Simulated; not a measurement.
# Ti (Fm-3m) in the unnamed code: notebook

One crystal, Ti, is run at these levels: r2SCAN+rVV10+U, LDA; tasks: electrostatic potential, ladder of functionals, band structure.

All numbers are computed with the unnamed code; they aren't measurements. Logs are shortened: lines on timing, memory, paths and dates and some standing lists are left out, and cuts for length are marked.

## 1. The structure

It takes space group Fm-3m (No. 225, cubic). The conventional cell has a = 4.060 Å, b = 4.060 Å, c = 4.060 Å, α = 90.00°, β = 90.00°, γ = 90.00°. Ti (site symmetry m-3m) is surrounded by 12 Ti at 2.87 Å.

This isn't the form of Ti at room conditions, which is hcp.

## 2. Electrostatic potential, r2SCAN+rVV10+U, collinear spin, ferromagnetic start (volume scaled by 0.88)

input.yaml

```yaml
crystal:
  lattice:
    - [0.0, 1.945316462, 1.945316462]
    - [1.945316462, 0.0, 1.945316462]
    - [1.945316462, 1.945316462, 0.0]
  atoms:
    - { symbol: Ti, spin: 1.0, position_ang: [0.0, 0.0, 0.0] }
hamiltonian:
  xc: r2scan
  pseudopotentials: { kind: paw, source: jth }
  dispersion: rvv10
  hubbard: { sites: [{ species: Ti, l: d, u_eff: 2.0 }], double_counting: amf }
magnetization:
  spin_polarized: true
kpoints:
  mp_grid: { grid: [11, 11, 11] }
scf:
  occupations: { method: tetrahedron }
output:
  forces: true
  stress: true
  write_density: true
  write_potential: true
  elf: true
  volumetric_format: npy
```

Potentials or basis: JTH PAW.

The run is started by

```
$ dft run input.yaml --threads 1 --pin off --max-ram 2560MiB --backend cpu --events-out ev --progress --plain --runs-dir out
```

The log of the run:

```text
Warning: output.forces, output.stress, relax.cell or npt_langevin: where a Kohn–Sham band that disperses or a degenerate level is filled in part under the method tetrahedron, the forces or the stress that this run publishes need not agree with its energy (scf.occupations.method in the input reference, under Limitations); prefer a smearing scheme for the forces or the stress
Warning: the checks of this Ti dataset prove no rule for summing its radial tables, as where they were carried onto another mesh than they were made on, and Gregory's rule is taken, under which a leading mesh point left out moves its sums only by what lay on the interval it spanned. That does not make them correct, and they differ from Quantum ESPRESSO's on this file; a re-export a fraction of a mesh step off can move them. hamiltonian.pseudopotentials.radial_quadrature: simpson_from_first_knot sums it by `pw.x`'s rule; on a PAW file no value gives `pw.x`'s numbers. What more to know: hamiltonian.pseudopotentials.radial_quadrature, in the input reference
Warning: RAYON_NUM_THREADS=1 ignored (pool sized by the plan → 1); use --threads N
Ti: projections on atomic orbitals take those of the free atom [Ne] 3s2 3p6 3d2 4s2, of charge +0.00 (hamiltonian.pseudopotentials.projection_atoms); the dataset's partial waves leave at most 1.9e-4 of an orbital's norm unspanned inside its sphere
Engine: dft, aarch64-unknown-linux-gnu
Pseudopotentials: kind: paw
Pseudopotential: Ti, paw, valence charge 12, recommended cutoff 1230 eV (normal), Ti.paw
Functional definition: r2SCAN+rVV10
  parameter k0 = 0.174
  parameter k1 = 0.065
  parameter a1 = 4.9479
  exchange = r2scan_x(k0 = k0, k1 = k1, a1 = a1)
  correlation = r2scan_c + rvv10(11.95, 0.0093)
Crystal: 1 atoms, lattice volume = 14.723 Å³
Basis set: ecut = 1230 eV, 1459 PW (Γ), exchange–correlation on 144×144×144 points (64 copies of the dense FFT grid, shifted against one another)
Bands: 11, of which v1, the nominal top of the filled ones, is band 6 counted from 1 (5 counted from 0)
Symmetry: 48 space group operations
Space group: Fm-3m (ITA 225), of the structure as read, at distance tolerance 2.5e-5 Å
Magnetic group: BNS 225.116 (UNI 1618), of the structure as read, at distance tolerance 2.5e-5 Å
k-points: 56 of 1331
Non-local potential: Ti, projectors of the file, l = 0: 2, l = 1: 2, l = 2: 2
PAW form: soft (Blöchl's): semilocal exchange-correlation on the pseudo side does not see the compensation charge
rVV10 density: all electrons in the spheres
PAW frozen core: Ti, regenerated for the run's functional (the file was generated under x = pbe(κ = 0.804, μ = 0.2195149727645171), c = pbe(β = 0.06672455060314922))
PAW one-centre angular grid: Ti, 590 points (default); XC on 160 Gauss nodes
Initial density: superposition of atomic densities (chi_scale 0.1, normalization cell)
Starting moments: Σ|m| = 1 μB on 1 of 1 site
Initial wavefunctions: pseudopotential atomic-orbital guess
Functional: x = r2scan, c = r2scan + rvv10(b = 11.95, C = 0.0093); τ floored in thin density (d = 2e-4 eV/Å³)
SCF iter   1: F=—  HF=-2503.741722 eV  |F-HF|=—  |Δ(HF+E_count)|=         —  Δρ=1.13e-1 (↑1.13e-1 ↓3.03e-2)  dr2=2.55e0  dr2_τ=1.38e-2  dr2_m=3.56e-1  M=0.438 μB ∫|m|=0.438 μB  β_m=0.30  ethr=3.10e-3  ⟨swp⟩=6.1  Hψ=8362  notcnv=0
preconditioner: auto → none  [metal: no gap  n_scr=0 (ndim 8)  ℏωp=19.4 eV  f_vac=0.000]
SCF iter   2: F=—  HF=-2503.088559 eV  |F-HF|=—  |Δ(HF+E_count)|=   6.53e-1  Δρ=5.79e-2 (↑5.79e-2 ↓2.11e-2)  dr2=4.36e-1  dr2_τ=5.40e-3  dr2_m=1.61e-1  M=0.464 μB ∫|m|=0.464 μB  β_m=0.30  ethr=3.10e-3  ⟨swp⟩=3.1  Hψ=3270  notcnv=0  defer=84  κ⁻¹=1.0e0(r=1)
SCF iter   3: F=—  HF=-2503.058441 eV  |F-HF|=—  |Δ(HF+E_count)|=   3.01e-2  Δρ=2.69e-2 (↑2.40e-2 ↓2.69e-2)  dr2=1.46e-2  dr2_τ=1.72e-3  dr2_m=7.86e-2  M=0.456 μB ∫|m|=0.456 μB  β_m=0.30  ethr=3.10e-3  ⟨swp⟩=2.8  Hψ=2275  notcnv=0  defer=84  κ⁻¹=2.3e-3(r=2)
SCF iter   4: F=—  HF=-2503.082859 eV  |F-HF|=—  |Δ(HF+E_count)|=   2.44e-2  Δρ=1.99e-2 (↑1.99e-2 ↓1.83e-2)  dr2=1.06e-3  dr2_τ=6.95e-4  dr2_m=4.89e-2  M=0.424 μB ∫|m|=0.424 μB  β_m=0.30  ethr=1.22e-4  ⟨swp⟩=2.9  Hψ=2293  notcnv=0  defer=83  κ⁻¹=8.5e-5(r=3)
SCF iter   5: F=—  HF=-2503.095283 eV  |F-HF|=—  |Δ(HF+E_count)|=   1.24e-2  Δρ=1.50e-2 (↑1.46e-2 ↓1.50e-2)  dr2=1.19e-4  dr2_τ=4.06e-4  dr2_m=2.96e-2  M=0.401 μB ∫|m|=0.401 μB  β_m=0.30  ethr=8.86e-6  ⟨swp⟩=2.9  Hψ=2393  notcnv=0  defer=83  κ⁻¹=2.3e-6(r=4)
SCF iter   6: F=—  HF=-2503.102497 eV  |F-HF|=—  |Δ(HF+E_count)|=   7.21e-3  Δρ=1.19e-2 (↑1.19e-2 ↓1.15e-2)  dr2=3.46e-5  dr2_τ=2.45e-4  dr2_m=1.84e-2  M=0.381 μB ∫|m|=0.381 μB  β_m=0.30  ethr=9.94e-7  ⟨swp⟩=2.9  Hψ=2526  notcnv=0  defer=83  κ⁻¹=1.5e-7(r=5)
SCF iter   7: F=—  HF=-2503.107000 eV  |F-HF|=—  |Δ(HF+E_count)|=   4.50e-3  Δρ=9.22e-3 (↑9.11e-3 ↓9.22e-3)  dr2=3.05e-6  dr2_τ=1.47e-4  dr2_m=1.13e-2  M=0.365 μB ∫|m|=0.365 μB  β_m=0.30  ethr=2.89e-7  ⟨swp⟩=3.0  Hψ=2662  notcnv=0  defer=83  κ⁻¹=1.2e-8(r=6)
SCF iter   8: F=—  HF=-2503.110041 eV  |F-HF|=—  |Δ(HF+E_count)|=   3.04e-3  Δρ=7.29e-3 (↑7.29e-3 ↓7.26e-3)  dr2=3.05e-6  dr2_τ=8.98e-5  dr2_m=7.14e-3  M=0.352 μB ∫|m|=0.352 μB  β_m=1.20  ethr=2.54e-8  ⟨swp⟩=3.4  Hψ=2992  notcnv=0  defer=83
Mixer restart at iter 8: flushing history
spin-set hold released at iteration 8 (site moments contracting): the magnetisation degrees of freedom join the quasi-Newton model from the next iteration; the mixer history was flushed
[... 9 lines left out ...]
SCF iter  18: F=—  HF=-2503.126357 eV  |F-HF|=—  |Δ(HF+E_count)|=   6.97e-6  Δρ=2.45e-5 (↑2.06e-5 ↓2.45e-5)  dr2=2.38e-8  dr2_τ=2.41e-9  dr2_m=4.99e-8  M=-0.002 μB ∫|m|=0.002 μB  β_m=1.20  ethr=2.89e-10  ⟨swp⟩=8.6  Hψ=7788  notcnv=0  κ⁻¹=1.1e-5(r=8)
iter 19 did not close the SCF: its close was put off for a magnetic moment that had not settled (scf_convergence_deferred on its scf_iter line)
SCF iter  19: F=-2503.126356 eV  HF=-2503.126356 eV  |F-HF|=5.30e-8  |Δ(HF+E_count)|=   1.41e-6  Δρ=1.33e-5 (↑1.24e-5 ↓1.33e-5)  dr2=2.39e-9  dr2_τ=8.17e-10  dr2_m=2.00e-8  M=-0.002 μB ∫|m|=0.002 μB  β_m=1.20  ethr=1.98e-10  ⟨swp⟩=7.5  Hψ=5747  notcnv=0  κ⁻¹=5.0e-6(r=8)
iter 20 did not close the SCF: its close was put off for a magnetic moment that had not settled (scf_convergence_deferred on its scf_iter line)
SCF iter  20: F=-2503.126355 eV  HF=-2503.126355 eV  |F-HF|=2.75e-9  |Δ(HF+E_count)|=   9.17e-7  Δρ=2.39e-6 (↑2.17e-6 ↓2.39e-6)  dr2=1.42e-10  dr2_τ=1.71e-11  dr2_m=5.95e-10  M=-0.000 μB ∫|m|=0.000 μB  β_m=1.20  ethr=1.99e-11  ⟨swp⟩=4.0  Hψ=7688  notcnv=0  κ⁻¹=7.2e-7(r=8)
SCF iter  21: F=-2503.126355 eV  HF=-2503.126355 eV  |F-HF|=1.11e-10  |Δ(HF+E_count)|=   2.61e-7  Δρ=1.91e-7 (↑1.91e-7 ↓1.91e-7)  dr2=2.95e-12  dr2_τ=1.85e-13  dr2_m=3.10e-12  M=-0.000 μB ∫|m|=0.000 μB  ethr=1.18e-12  ⟨swp⟩=3.9  Hψ=6920  notcnv=0
SCF 1 converged in 21 iterations: F = -2503.126355 eV  dr2 = 2.95e-12
WARN: the starting moments were not kept: the SCF closed with an absolute magnetisation of 4.1e-5 μB, where they sum to 1 μB in size (1 site). That is at most 0.1 of that sum. Measured as dr2_m measures the in/out step, that magnetisation stands 5.5e-10 eV from none, at or under the dr2_threshold of 1.0e-7 eV: it is no larger than a step whose dr2_m would equal this threshold. The system may hold no moment; this SCF shows only that its start led to no more than that. To try another start: raise the starting moments (crystal.atoms[].spin, magnetization.per_species, magnetization.initial_magnetization, or on a non-collinear deck that types none of these the spinor_matrix: blocks that start its atoms; where the total moment is fixed, keep their sum and leave initial_magnetization as it is; typed ones take the place of any that the run laid by itself, positive ones on a crystal's lanthanoids without a Hubbard term where scf.initial_density.shell_occupations: [] is typed) or, if the notice of its spin-set hold's release reads "site moments contracting" or "site moments show no strong build", lengthen the hold (scf.mixing.spin_hold: { on: { confirm: 4 } }). Each may lead to a state that holds a moment. A second SCF, from the converged charge density, with the starting moments and any scf.initial_density.shell_occupations laid on it anew, would have followed, and was not run: the deck does not ask for one (magnetization.retry_lost_moments is false, the default). To let it run, set magnetization.retry_lost_moments: true and run the deck again, where that key's refused combinations let it; where memory then withholds it, that run's warning says so.
this state was not tested for a lower state beside it, because cold or Methfessel-Paxton smearing, or corrected tetrahedra, fill the levels in a way that the test cannot read (fill_not_monotonic; see scf.lower_state_search)
SCF converged after 21 iterations
Magnetization: -0.0000 μB (6.0000 up, 6.0000 down)
Absolute magnetization: 0.0000 μB (∫|ρ↑−ρ↓|, with the PAW one-centre terms)
Spin contamination: 0.0000 ħ² per cell (⟨S²⟩ above its minimum at these occupations)
Per-site moments (μB) at R_I (Å): [(-3.022744585193347e-5, 1.134825831013069)]
Free energy (F): -2503.126355 eV
Harris-Foulkes:  -2503.126355 eV  (|F-HF|=1.11e-10)
Internal energy: -2503.126369 eV  (E = F + TS)
E sigma→0 (E₀):  -2503.126355 eV
Entropy (-TS):   0.000014 eV (0.014 meV/atom)
Fermi energy:    16.361320 eV
--- Per-component energies (eV) ---
  E_band       = -131.046748
  E_kinetic    = 214.358990
  E_local      = -774.677057  (includes V_loc(G=0)·N_el)
  E_nonlocal   = 123.912285
  E_hartree    = 281.483292
  E_xc         = -82.611439
  E_vxc        = -106.848444  (∫ρ·V_xc dr)
  E_hubbard    = -0.010417  (on-site DFT+U / exact-exchange correction)
  E_vhub       = -0.020835  (the Hubbard potential's part of the band-sum identity)
  E_paw        = -1043.559993  (= ΣΔE_a)
  E_vpaw       = -157.893649  (= ΣTr[D̂ρ^β])
  E_aug_tail   = -0.000008  (compensation charges beyond the density's cutoff)
  E_vtau       = 7.155416  (kinetic-family band-sum trace: ∫τ·v_τ [+ j·A + Jᵃ·Aᵃ] dr)
  E_ewald      = -1221.772411
  E_core_change = -0.249612  (= ΣΔE_core)
  E_smearing   = 0.000014  (= −TS)
  E_closure    = 0.000000  (closes the sum)
  Σ components = -2503.126355   (vs F -2503.126355, Δ=0.00e0)
DFT+U double counting: amf (around mean field; hamiltonian.hubbard.double_counting)
--- Forces (eV/Å), atoms counted from 1 ---
  atom   1  Ti     0.00000000    -0.00000000     0.00000000
  max |Σ_I F_I| component: 1.49e-32 eV/Å
--- Stress (GPa, compression-positive) ---
       23.766986       0.000000       0.000000
       -0.000000      23.766986       0.000000
        0.000000      -0.000000      23.766986
  P = ⅓ Tr σ = 23.7670 GPa (237.670 kbar)
--- Band table (eV; the first three rows and the last of 112) ---
  k-point 0 ↑: bands = ["-42.4072", "-16.9529", "-16.9529", "-16.9529", "9.5599", "17.3990", "17.3990", "17.3990", "19.7572", "19.7572", "33.1380"]
  k-point 1 ↑: bands = ["-42.3881", "-17.0515", "-16.9644", "-16.9644", "9.8860", "17.1785", "17.5184", "17.5184", "19.6737", "19.6737", "33.4830"]
  k-point 2 ↑: bands = ["-42.3366", "-17.3111", "-16.9952", "-16.9952", "10.7826", "16.6859", "17.7451", "17.7451", "19.5885", "19.5885", "33.5207"]
  k-point 55 ↓: bands = ["-42.0840", "-17.7450", "-17.6812", "-17.3488", "14.4612", "15.4772", "16.1711", "19.2711", "21.1210", "26.4780", "26.5246"]
Occupation matrices written to <dir>
```

Wall time 34 s (1 thread of Arm Neoverse V2, shared host); peak memory 0.59 GiB.

Results:

* Free energy: -2503.1264 eV
* Pressure: 23.8 GPa
* Band gap on the k mesh: none (metal or under the smearing width)
* Net moment: 0.00 μB per cell
* Absolute moment: 0.00 μB per cell

Levels at points of the mesh, in eV from the Fermi level:
Spin up:
| k point | band 2 | band 3 | band 4 | band 5 | band 6 | band 7 | band 8 | band 9 | band 10 | band 11 |
| --- | --- | --- | --- | --- | --- | --- | --- | --- | --- | --- |
| (0.00, 0.00, 0.00) | -33.31 | -33.31 | -33.31 | -6.80 | 1.04 | 1.04 | 1.04 | 3.40 | 3.40 | 16.78 |
Spin down:
| k point | band 4 | band 5 | band 6 | band 7 | band 8 | band 9 |
| --- | --- | --- | --- | --- | --- | --- |
| (0.00, 0.00, 0.00) | -33.31 | -6.80 | 1.04 | 1.04 | 1.04 | 3.40 |

Eigenvalues of the final occupation matrices:
| site | spin | trace | eigenvalues |
| --- | --- | --- | --- |
| site 1 | 1 | 1.56 | 0.27 0.27 0.34 0.34 0.34 |
| site 1 | 2 | 1.56 | 0.27 0.27 0.34 0.34 0.34 |

Caveat: the magnetic or orbital state may not be the lowest; pairwise dispersion overbinds metals, which lowers pressure and volume; the U is typed as a test and isn't derived for this compound; with tetrahedron occupations forces and stress needn't match the slope of the energy; the starting moments weren't kept.

## 3. Electrostatic potential, r2SCAN+rVV10+U, collinear spin, ferromagnetic start (volume scaled by 0.88)

input.yaml: that of step 2 with these lines changed.

```diff
@@ -6,3 +6,3 @@
   atoms:
-    - { symbol: Ti, spin: 1.0, position_ang: [0.0, 0.0, 0.0] }
+    - { symbol: Ti, position: [0.0, 0.0, 0.0], spin: 1.0 }
 hamiltonian:
```

Potentials or basis: JTH PAW.

The run is started by

```
$ dft run input.yaml --threads 1 --pin off --max-ram 2560MiB --backend cpu --events-out ev --progress --plain --runs-dir out
```

The log of the run:

```text
Warning: output.forces, output.stress, relax.cell or npt_langevin: where a Kohn–Sham band that disperses or a degenerate level is filled in part under the method tetrahedron, the forces or the stress that this run publishes need not agree with its energy (scf.occupations.method in the input reference, under Limitations); prefer a smearing scheme for the forces or the stress
Warning: the checks of this Ti dataset prove no rule for summing its radial tables, as where they were carried onto another mesh than they were made on, and Gregory's rule is taken, under which a leading mesh point left out moves its sums only by what lay on the interval it spanned. That does not make them correct, and they differ from Quantum ESPRESSO's on this file; a re-export a fraction of a mesh step off can move them. hamiltonian.pseudopotentials.radial_quadrature: simpson_from_first_knot sums it by `pw.x`'s rule; on a PAW file no value gives `pw.x`'s numbers. What more to know: hamiltonian.pseudopotentials.radial_quadrature, in the input reference
Warning: RAYON_NUM_THREADS=1 ignored (pool sized by the plan → 1); use --threads N
Ti: projections on atomic orbitals take those of the free atom [Ne] 3s2 3p6 3d2 4s2, of charge +0.00 (hamiltonian.pseudopotentials.projection_atoms); the dataset's partial waves leave at most 1.9e-4 of an orbital's norm unspanned inside its sphere
[... 4 set-up lines as earlier in the session ...]
[... 81 lines left out ...]
DFT+U double counting: amf (around mean field; hamiltonian.hubbard.double_counting)
--- Forces (eV/Å), atoms counted from 1 ---
  atom   1  Ti     0.00000000    -0.00000000     0.00000000
  max |Σ_I F_I| component: 1.49e-32 eV/Å
--- Stress (GPa, compression-positive) ---
       23.766986       0.000000       0.000000
       -0.000000      23.766986       0.000000
        0.000000      -0.000000      23.766986
  P = ⅓ Tr σ = 23.7670 GPa (237.670 kbar)
--- Band table (eV; the first three rows and the last of 112) ---
  k-point 0 ↑: bands = ["-42.4072", "-16.9529", "-16.9529", "-16.9529", "9.5599", "17.3990", "17.3990", "17.3990", "19.7572", "19.7572", "33.1380"]
  k-point 1 ↑: bands = ["-42.3881", "-17.0515", "-16.9644", "-16.9644", "9.8860", "17.1785", "17.5184", "17.5184", "19.6737", "19.6737", "33.4830"]
  k-point 2 ↑: bands = ["-42.3366", "-17.3111", "-16.9952", "-16.9952", "10.7826", "16.6859", "17.7451", "17.7451", "19.5885", "19.5885", "33.5207"]
  k-point 55 ↓: bands = ["-42.0840", "-17.7450", "-17.6812", "-17.3488", "14.4612", "15.4772", "16.1711", "19.2711", "21.1210", "26.4780", "26.5246"]
Occupation matrices written to <dir>
```

rho_z.tsv:

```text
# z_ang	rho[e/angstrom^3]	rho_spin[e/angstrom^3]
# format = dft-planar-average/11
# lattice	0.000000000	1.945316462	1.945316462
# lattice	1.945316462	0.000000000	1.945316462
# lattice	1.945316462	1.945316462	0.000000000
# sites	1
# site	22	0.000000000	0.000000000	0.000000000
0.000000	1.679380e0	-5.499075e-6
0.076419	1.661192e0	-5.408354e-6
0.152838	1.607500e0	-5.150638e-6
0.229258	1.520935e0	-4.766321e-6
0.305677	1.405951e0	-4.312354e-6
0.382096	1.268794e0	-3.848144e-6
[... 28 lines left out ...]
2.598254	1.607500e0	-5.150638e-6
2.674674	1.661192e0	-5.408354e-6
```

Run time: 34 s. Hardware: 1 thread of Arm Neoverse V2, shared host; peak memory 0.59 GiB.

Results:

```
Free energy            : -2503.1264 eV
Pressure               : 23.8 GPa
Band gap on the k mesh : none (metal or under the smearing width)
Net moment             : 0.00 μB per cell
Absolute moment        : 0.00 μB per cell
```

Eigenvalues of the final occupation matrices:
| site | spin | trace | eigenvalues |
| --- | --- | --- | --- |
| site 1 | 1 | 1.56 | 0.27 0.27 0.34 0.34 0.34 |
| site 1 | 2 | 1.56 | 0.27 0.27 0.34 0.34 0.34 |

Caveat: the magnetic or orbital state may not be the lowest; pairwise dispersion overbinds metals, which lowers pressure and volume; the U is typed as a test and isn't derived for this compound; with tetrahedron occupations forces and stress needn't match the slope of the energy; the starting moments weren't kept. The state reached can hang on the start; a lower one may exist.

(Part 1 of 2 ends here.)
